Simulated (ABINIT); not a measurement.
# InTe (Fm-3m) in ABINIT: settings compared

The runs below take InTe through band structure, equation of state, with LDA-PZ, rPW86PBE, PW91, LDA, WC.

All numbers are computed with ABINIT 10.8.3 (patched build); they aren't measurements. Logs are shortened: lines on timing, memory, paths and dates and some standing lists are left out, and cuts for length are marked. The log counts tension as positive stress, the text compression.

## (1) The structure

It takes space group Fm-3m (No. 225, cubic). Conventional cell: a = 6.160 Å, b = 6.160 Å, c = 6.160 Å, α = 90.00°, β = 90.00°, γ = 90.00°. Around Te (site symmetry m-3m) lie 6 In at 3.08 Å. In (site symmetry m-3m) is surrounded by 6 Te at 3.08 Å.

## (2) Band structure, LDA-PZ, spin-orbit coupling, no magnetisation

File run.abi:

```
ndtset 2

pp_dirpath "./"
pseudos "Te.LDA_PW-JTH.xml, In.LDA_PW-JTH.xml"

acell 4.3557777721 4.3557777721 4.3557777721 Angstrom
rprim
     0.0000000000     0.7071067812     0.7071067812
     0.7071067812     0.0000000000     0.7071067812
     0.7071067812     0.7071067812     0.0000000000
ntypat 2
znucl 52 49
natom 2
typat 1 2
xred
     0.5000000000     0.5000000000     0.5000000000
     0.0000000000     0.0000000000     0.0000000000

ecut 17.0
pawecutdg 34.0

ixc 2

occopt 3
tsmear 0.05 eV

nspinor 2
nspden 1
pawspnorb 1

nstep 100

iomode 3
prtwf 0
prteig 0
prtebands 0
enunit 1
prtden1 1

kptopt1 4
ngkpt1 8 8 8
nshiftk1 1
shiftk1 0.0 0.0 0.0
nband1 28
tolvrs1 1.0e-9

iscf2 -2
getden2 1
nband2 40
nbdbuf2 8
tolwfr2 1.0e-11
kptopt2 -9
ndivsm2 6
prteig2 1
prtvol2 -3
kptbounds2
     0.0000000000     0.0000000000     0.0000000000
     0.5000000000     0.0000000000     0.5000000000
     0.5000000000     0.2500000000     0.7500000000
     0.3750000000     0.3750000000     0.7500000000
     0.0000000000     0.0000000000     0.0000000000
     0.5000000000     0.5000000000     0.5000000000
     0.6250000000     0.2500000000     0.6250000000
     0.5000000000     0.2500000000     0.7500000000
     0.5000000000     0.5000000000     0.5000000000
     0.3750000000     0.3750000000     0.7500000000
```

Potentials or basis: JTH PAW LDA v2.0.

The run is started by

```
$ abinit run.abi > log 2>&1
```

run.abo:

```text
.Version 10.8.3 of ABINIT
 DATASET    1 : space group F4 3 2 (#209); Bravais cF (face-center cubic)
================================================================================
 Values of the parameters that define the memory need for DATASET  1.
     intxc =       0    ionmov =       0      iscf =      17    lmnmax =      18
     lnmax =       6     mgfft =      32  mpssoang =       3    mqgrid =    3001
     natom =       2  nloc_mem =       2    nspden =       1   nspinor =       2
    nsppol =       1      nsym =      24    n1xccc =       1    ntypat =       2
    occopt =       3   xclevel =       1
       mpw =        1363          nfft =       32768          nkpt =          32
 PAW method is used; the additional fine FFT grid is defined by:
   mgfftf=        45    nfftf =     91125
================================================================================
================================================================================

 DATASET    2 : space group F4 3 2 (#209); Bravais cF (face-center cubic)
================================================================================
 Values of the parameters that define the memory need for DATASET  2.
     intxc =       0    ionmov =       0      iscf =      -2    lmnmax =      18
     lnmax =       6     mgfft =      32  mpssoang =       3    mqgrid =    3001
     natom =       2  nloc_mem =       2    nspden =       1   nspinor =       2
    nsppol =       1      nsym =      24    n1xccc =       1    ntypat =       2
    occopt =       3   xclevel =       1
       mpw =        1363          nfft =       32768          nkpt =         103
 PAW method is used; the additional fine FFT grid is defined by:
   mgfftf=        45    nfftf =     91125
================================================================================
================================================================================

--------------------------------------------------------------------------------
------------- Echo of variables that govern the present computation ------------
--------------------------------------------------------------------------------
 -outvars: echo values of preprocessed input variables --------
            acell      8.2312270546E+00  8.2312270546E+00  8.2312270546E+00 Bohr
              amu      1.27600000E+02  1.14820000E+02
             ecut      1.70000000E+01 Hartree
           enunit           1
           getden1          0
           getden2          1
             iscf1         17
             iscf2         -2
              ixc           2
           jdtset        1    2
           kptopt1          4
           kptopt2         -9
         kptrlatt        8    0    0      0    8    0      0    0    8
          kptrlen1     6.58498164E+01
[... 1657 lines left out ...]

 ----iterations are completed or convergence reached----

 Mean square residual over all n,k,spin=   55.020E-13; max=  99.918E-13
 reduced coordinates (array xred) for    2 atoms
       0.500000000000      0.500000000000      0.500000000000
       0.000000000000      0.000000000000      0.000000000000

 cartesian coordinates (angstrom) at end:
    1      3.08000000005214     3.08000000005214     3.08000000005214
    2      0.00000000000000     0.00000000000000     0.00000000000000
 length scales=  8.231227054586  8.231227054586  8.231227054586 bohr
              =  4.355777772100  4.355777772100  4.355777772100 angstroms
 Eigenvalues (   eV  ) for nkpt= 103  k points:
 kpt#   1, nband= 40, wtk=  1.00000, kpt=  0.0000  0.0000  0.0000 (reduced coord)
 -16.53609  -16.53609  -16.53609  -16.53609  -15.68596  -15.68596  -15.68596  -15.68596
 -15.66952  -15.66952  -14.12615  -14.12615   -3.86485   -3.86485   -3.68363   -3.68363
  -2.77857   -2.77857   -2.77857   -2.77857    3.39264    3.39264    4.17284    4.17284
   4.17284    4.17284    4.21415    4.21415    4.21415    4.21415    4.25689    4.25689
   5.95947    5.95947    6.91292    6.91292    6.91292    6.91292    8.37255    8.37255
 kpt#   2, nband= 40, wtk=  1.00000, kpt=  0.0294  0.0000  0.0294 (reduced coord)
 -16.53573  -16.53573  -16.53562  -16.53562  -15.68583  -15.68583  -15.68563  -15.68563
 -15.66883  -15.66883  -14.11651  -14.11651   -4.10671   -4.10671   -3.56519   -3.56519
  -2.79776   -2.79776   -2.64622   -2.64622    3.29323    3.29323    3.97122    3.97122
   4.03006    4.03006    4.13697    4.13697    4.33695    4.33695    4.44308    4.44308
   6.07819    6.07819    6.92427    6.92427    7.10551    7.10551    8.45786    8.45786
 kpt#   3, nband= 40, wtk=  1.00000, kpt=  0.0588  0.0000  0.0588 (reduced coord)
 -16.53540  -16.53540  -16.53515  -16.53515  -15.68645  -15.68645  -15.68504  -15.68504
 -15.66781  -15.66781  -14.08747  -14.08747   -4.45609   -4.45609   -3.52755   -3.52755
  -2.85392   -2.85392   -2.30963   -2.30963    2.95897    2.95897    3.67925    3.67925
   3.90466    3.90466    3.92570    3.92570    4.58120    4.58120    4.72966    4.72966
[... 587 lines left out ...]
   4.47573    4.47573    5.00679    5.00679    7.78501    7.78501    7.99375    7.99375
  10.94684   10.94684   12.45997   12.46026   13.07077   13.07156   14.10551   14.19132
 kpt# 102, nband= 40, wtk=  1.00000, kpt=  0.3875  0.3875  0.7250 (reduced coord)
 -16.57243  -16.57243  -16.53056  -16.53056  -15.75920  -15.75920  -15.68618  -15.68618
 -15.64211  -15.64211  -12.43779  -12.43779   -7.44687   -7.44687   -6.12569   -6.12569
  -4.09780   -4.09780   -2.73693   -2.73693    2.51430    2.51430    3.05582    3.05582
   4.43408    4.43408    5.13530    5.13530    7.91258    7.91258    8.39126    8.39126
  10.99847   10.99847   12.51106   12.51118   13.26568   13.28330   13.98524   14.17117
 kpt# 103, nband= 40, wtk=  1.00000, kpt=  0.3750  0.3750  0.7500 (reduced coord)
 -16.57598  -16.57598  -16.53003  -16.53003  -15.76391  -15.76391  -15.68565  -15.68565
 -15.64059  -15.64059  -12.40069  -12.40069   -7.28012   -7.28012   -6.28684   -6.28684
  -4.21278   -4.21278   -2.93701   -2.93701    2.52617    2.52617    3.29436    3.29436
   4.43208    4.43208    5.30789    5.30789    8.12999    8.12999    8.70315    8.70315
  11.17092   11.17092   12.27685   12.27692   13.41881   13.42632   13.55552   13.62901

== END DATASET(S) ==============================================================
================================================================================

 -outvars: echo values of variables after computation  --------
            acell      8.2312270546E+00  8.2312270546E+00  8.2312270546E+00 Bohr
           etotal1    -6.6629532630E+01
            fcart1    -0.0000000000E+00 -0.0000000000E+00 -0.0000000000E+00
                      -0.0000000000E+00 -0.0000000000E+00 -0.0000000000E+00
            rprim      0.0000000000E+00  7.0710678120E-01  7.0710678120E-01
                       7.0710678120E-01  0.0000000000E+00  7.0710678120E-01
                       7.0710678120E-01  7.0710678120E-01  0.0000000000E+00
           strten1     6.6072077663E-05  6.6072077663E-05  6.6072077663E-05
                       0.0000000000E+00  0.0000000000E+00  0.0000000000E+00
           xangst      3.0800000001E+00  3.0800000001E+00  3.0800000001E+00
                       0.0000000000E+00  0.0000000000E+00  0.0000000000E+00
             xred      5.0000000000E-01  5.0000000000E-01  5.0000000000E-01
                       0.0000000000E+00  0.0000000000E+00  0.0000000000E+00
 Calculation completed.
```

Run time: 4.7 min. Hardware: 1 thread of Arm Neoverse V1, shared host; peak memory 0.25 GiB.

Results:

| Property | Result |
| --- | --- |
| Free energy | -1813.0819 eV |
| Band gap on the k mesh | none (metal or under the smearing width) |
| Valence electrons inside the program's atomic spheres | Te 3.12; In 11.12 |

Levels at the corners of the path, in eV from the Fermi level:
```tsv
point	band 18	band 19	band 20	band 21	band 22	band 23
Γ	-1.37	-1.37	-1.37	4.80	4.80	5.58
X	-3.54	-3.08	-3.08	2.75	2.75	6.46
W	-4.38	0.24	0.24	2.48	2.48	5.21
K	-2.80	-1.53	-1.53	3.94	3.94	4.70
Γ	-1.37	-1.37	-1.37	4.80	4.80	5.58
L	-1.11	0.96	0.96	1.73	1.73	2.01
U	-2.80	-1.53	-1.53	3.94	3.94	4.70
W	-4.38	0.24	0.24	2.48	2.48	5.21
L	-1.11	0.96	0.96	1.73	1.73	2.01
K	-2.80	-1.53	-1.53	3.94	3.94	4.70
```

Caveat: the cutoff is too short for stress, so the log's stress isn't used.

## (3) Band structure, rPW86PBE, spin-orbit coupling, no magnetisation

Changes to run.abi since step 2:

```diff
@@ -1,11 +1,14 @@
+# Datasets: ground state, then fixed potential
 ndtset 2
 
+# Pseudopotentials
 pp_dirpath "./"
-pseudos "Te.LDA_PW-JTH.xml, In.LDA_PW-JTH.xml"
+pseudos "Te.GGA_PBE-JTH.xml, In.GGA_PBE-JTH.xml"
 
-acell 4.3557777721 4.3557777721 4.3557777721 Angstrom
+# Structure
+acell 3*1.0
 rprim
-     0.0000000000     0.7071067812     0.7071067812
-     0.7071067812     0.0000000000     0.7071067812
-     0.7071067812     0.7071067812     0.0000000000
+     0.0000000000     5.8203564638     5.8203564638
+     5.8203564638     0.0000000000     5.8203564638
+     5.8203564638     5.8203564638     0.0000000000
 ntypat 2
@@ -18,7 +21,10 @@
 
-ecut 17.0
-pawecutdg 34.0
+# Plane-wave basis
+ecut 22.0
+pawecutdg 44.0
 
-ixc 2
+# Exchange and correlation
+ixc -144130
 
+# Bands and occupations
 occopt 3
@@ -26,2 +32,3 @@
 
+# Spin
 nspinor 2
@@ -30,4 +37,6 @@
 
+# SCF cycle
 nstep 100
 
+# Output
 iomode 3
@@ -39,2 +48,3 @@
 
+# Dataset 1
 kptopt1 4
@@ -46,2 +56,3 @@
 
+# Dataset 2: bands along G-X-W-K-G-L-U-W-L-K
 iscf2 -2
@@ -54,3 +65,2 @@
 prteig2 1
-prtvol2 -3
 kptbounds2
```

Potentials or basis: JTH PAW PBE v2.0.

The run is started by

```
$ abinit run.abi > log 2>&1
```

run.abo:

```text
.Version 10.8.3 of ABINIT
 DATASET    1 : space group F4 3 2 (#209); Bravais cF (face-center cubic)
================================================================================
 Values of the parameters that define the memory need for DATASET  1.
     intxc =       0    ionmov =       0      iscf =      17    lmnmax =      18
     lnmax =       6     mgfft =      36  mpssoang =       3    mqgrid =    3001
     natom =       2  nloc_mem =       2    nspden =       1   nspinor =       2
    nsppol =       1      nsym =      24    n1xccc =       1    ntypat =       2
    occopt =       3   xclevel =       2
       mpw =        1964          nfft =       46656          nkpt =          32
 PAW method is used; the additional fine FFT grid is defined by:
   mgfftf=        50    nfftf =    125000
================================================================================
================================================================================

 DATASET    2 : space group F4 3 2 (#209); Bravais cF (face-center cubic)
[... 2313 lines left out ...]
   4.87480    4.87480    5.76263    5.76263    8.56858    8.56858    9.14486    9.14486
  11.63168   11.63168   12.64157   12.64165   13.88332   13.89326   14.02015   14.03125

== END DATASET(S) ==============================================================
================================================================================

 -outvars: echo values of variables after computation  --------
            acell      1.0000000000E+00  1.0000000000E+00  1.0000000000E+00 Bohr
           etotal1    -6.6394463985E+01
            fcart1    -0.0000000000E+00 -0.0000000000E+00 -0.0000000000E+00
                      -0.0000000000E+00 -0.0000000000E+00 -0.0000000000E+00
            rprim      0.0000000000E+00  5.8203564638E+00  5.8203564638E+00
                       5.8203564638E+00  0.0000000000E+00  5.8203564638E+00
                       5.8203564638E+00  5.8203564638E+00  0.0000000000E+00
           strten1    -2.2121408235E-04 -2.2121408235E-04 -2.2121408235E-04
                       0.0000000000E+00  0.0000000000E+00  0.0000000000E+00
           xangst      3.0799999979E+00  3.0799999979E+00  3.0799999979E+00
                       0.0000000000E+00  0.0000000000E+00  0.0000000000E+00
             xred      5.0000000000E-01  5.0000000000E-01  5.0000000000E-01
                       0.0000000000E+00  0.0000000000E+00  0.0000000000E+00
 Calculation completed.
```

Wall time 7.5 min (1 thread of Arm Neoverse V1, shared host); peak memory 0.35 GiB.

Results:

```yaml
Free_energy: -1806.6854 eV
Pressure: 6.5 GPa
Band_gap_on_the_k_mesh: none (metal or under the smearing width)
Valence_electrons_inside_the_program's_atomic_spheres: Te 3.15; In 11.12
```

Levels at the corners of the path, in eV from the Fermi level:
| point | band 17 | band 18 | band 19 | band 20 | band 21 | band 22 | band 23 | band 24 |
| --- | --- | --- | --- | --- | --- | --- | --- | --- |
| Γ | -1.42 | -1.42 | -1.42 | -1.42 | 4.83 | 4.83 | 5.59 | 5.59 |
| X | -3.55 | -3.55 | -3.09 | -3.09 | 2.90 | 2.90 | 6.50 | 6.50 |
| W | -4.36 | -4.36 | 0.21 | 0.21 | 2.52 | 2.52 | 5.32 | 5.32 |
| K | -2.81 | -2.81 | -1.51 | -1.51 | 4.03 | 4.03 | 4.71 | 4.71 |
| Γ | -1.42 | -1.42 | -1.42 | -1.42 | 4.83 | 4.83 | 5.59 | 5.59 |
| L | -1.15 | -1.15 | 1.09 | 1.09 | 1.76 | 1.76 | 2.03 | 2.03 |
| U | -2.81 | -2.81 | -1.51 | -1.51 | 4.03 | 4.03 | 4.71 | 4.71 |
| W | -4.36 | -4.36 | 0.21 | 0.21 | 2.52 | 2.52 | 5.32 | 5.32 |
| L | -1.15 | -1.15 | 1.09 | 1.09 | 1.76 | 1.76 | 2.03 | 2.03 |
| K | -2.81 | -2.81 | -1.51 | -1.51 | 4.03 | 4.03 | 4.71 | 4.71 |

Caveat: the PAW data sets were made with another functional, which shifts forces and pressure a little.

## (4) Equation of state, PW91

File run.abi:

```
# Datasets: one volume each
ndtset 7
getwfk -1
scalecart1 3*0.9795861087
scalecart2 3*0.9864848297
scalecart3 3*0.9932883884
scalecart4 3*1.0000000000
scalecart5 3*1.0066227096
scalecart6 3*1.0131594038
scalecart7 3*1.0196128224

# Pseudopotentials
pp_dirpath "./"
pseudos "Te.GGA_PBE-JTH.xml, In.GGA_PBE-JTH.xml"

# Structure
acell 4.3557777721 4.3557777721 4.3557777721 Angstrom
rprim
     0.0000000000     0.7071067812     0.7071067812
     0.7071067812     0.0000000000     0.7071067812
     0.7071067812     0.7071067812     0.0000000000
ntypat 2
znucl 52 49
natom 2
typat 1 2
xred
     0.5000000000     0.5000000000     0.5000000000
     0.0000000000     0.0000000000     0.0000000000

# Plane-wave basis
ecut 22.0
pawecutdg 44.0

# k points
kptopt 1
ngkpt 8 8 8
nshiftk 1
shiftk 0.0 0.0 0.0

# Exchange and correlation
ixc -109134

# Bands and occupations
nband 14
occopt 3
tsmear 0.05 eV

# SCF cycle
nstep 100
tolvrs 1.0e-9

# Output
iomode 3
prtwf 1
prtden 0
prteig 0
prtebands 0
enunit 1
```

Potentials or basis: JTH PAW PBE v2.0.

The run is started by

```
$ abinit run.abi > log 2>&1
```

run.abo:

```text
.Version 10.8.3 of ABINIT
 DATASET    1 : space group Fm -3 m (#225); Bravais cF (face-center cubic)
================================================================================
 Values of the parameters that define the memory need for DATASET  1.
     intxc =       0    ionmov =       0      iscf =      17    lmnmax =      18
     lnmax =       6     mgfft =      36  mpssoang =       3    mqgrid =    3001
     natom =       2  nloc_mem =       2    nspden =       1   nspinor =       1
    nsppol =       1      nsym =      48    n1xccc =       1    ntypat =       2
    occopt =       3   xclevel =       2
       mpw =        1847          nfft =       46656          nkpt =          29
 PAW method is used; the additional fine FFT grid is defined by:
   mgfftf=        50    nfftf =    125000
================================================================================
================================================================================
[... 71 lines left out ...]
 DATASET    7 : space group Fm -3 m (#225); Bravais cF (face-center cubic)
================================================================================
 Values of the parameters that define the memory need for DATASET  7.
     intxc =       0    ionmov =       0      iscf =      17    lmnmax =      18
     lnmax =       6     mgfft =      36  mpssoang =       3    mqgrid =    3001
     natom =       2  nloc_mem =       2    nspden =       1   nspinor =       1
    nsppol =       1      nsym =      48    n1xccc =       1    ntypat =       2
    occopt =       3   xclevel =       2
       mpw =        2070          nfft =       46656          nkpt =          29
 PAW method is used; the additional fine FFT grid is defined by:
[... 1370 lines left out ...]
            acell      8.2312270546E+00  8.2312270546E+00  8.2312270546E+00 Bohr
           etotal1    -6.6454960139E+01
           etotal2    -6.6456593345E+01
           etotal3    -6.6457859001E+01
           etotal4    -6.6458795751E+01
           etotal5    -6.6459438277E+01
           etotal6    -6.6459820462E+01
           etotal7    -6.6459964772E+01
            fcart1    -0.0000000000E+00 -0.0000000000E+00 -0.0000000000E+00
                      -0.0000000000E+00 -0.0000000000E+00 -0.0000000000E+00
            fcart2    -0.0000000000E+00 -0.0000000000E+00 -0.0000000000E+00
                      -0.0000000000E+00 -0.0000000000E+00 -0.0000000000E+00
            fcart3    -0.0000000000E+00 -0.0000000000E+00 -0.0000000000E+00
                      -0.0000000000E+00 -0.0000000000E+00 -0.0000000000E+00
            fcart4    -0.0000000000E+00 -0.0000000000E+00 -0.0000000000E+00
                      -0.0000000000E+00 -0.0000000000E+00 -0.0000000000E+00
            fcart5    -0.0000000000E+00 -0.0000000000E+00 -0.0000000000E+00
                      -0.0000000000E+00 -0.0000000000E+00 -0.0000000000E+00
[... 38 lines left out ...]
                       0.0000000000E+00  0.0000000000E+00  0.0000000000E+00
           xangst1     3.0171252148E+00  3.0171252148E+00  3.0171252148E+00
                       0.0000000000E+00  0.0000000000E+00  0.0000000000E+00
           xangst2     3.0383732755E+00  3.0383732755E+00  3.0383732755E+00
                       0.0000000000E+00  0.0000000000E+00  0.0000000000E+00
           xangst3     3.0593282363E+00  3.0593282363E+00  3.0593282363E+00
                       0.0000000000E+00  0.0000000000E+00  0.0000000000E+00
           xangst4     3.0800000001E+00  3.0800000001E+00  3.0800000001E+00
                       0.0000000000E+00  0.0000000000E+00  0.0000000000E+00
           xangst5     3.1003979456E+00  3.1003979456E+00  3.1003979456E+00
                       0.0000000000E+00  0.0000000000E+00  0.0000000000E+00
           xangst6     3.1205309638E+00  3.1205309638E+00  3.1205309638E+00
                       0.0000000000E+00  0.0000000000E+00  0.0000000000E+00
           xangst7     3.1404074930E+00  3.1404074930E+00  3.1404074930E+00
                       0.0000000000E+00  0.0000000000E+00  0.0000000000E+00
             xred      5.0000000000E-01  5.0000000000E-01  5.0000000000E-01
                       0.0000000000E+00  0.0000000000E+00  0.0000000000E+00
 Calculation completed.
```

It took 3 min on 1 thread of Arm Neoverse V1, shared host; peak memory 0.18 GiB.

What came out:

```
Equilibrium volume : 31.07 Å³/atom (rough: see the caveat)
Bulk modulus       : 41 GPa (rough)
```

Energy against volume, from the lowest point:
| volume (Å³/atom) | energy (meV/atom) |
| --- | --- |
| 27.465 | 68.09 |
| 28.049 | 45.87 |
| 28.634 | 28.65 |
| 29.218 | 15.91 |
| 29.802 | 7.16 |
| 30.387 | 1.96 |
| 30.971 | 0.00 |

Caveat: pressures at fixed basis lie under the slope of the energies; the minimum lies near or beyond the end of the volumes run; the PAW data sets were made with another functional, which shifts forces and pressure a little.

(Part 1 of 2 ends here.)
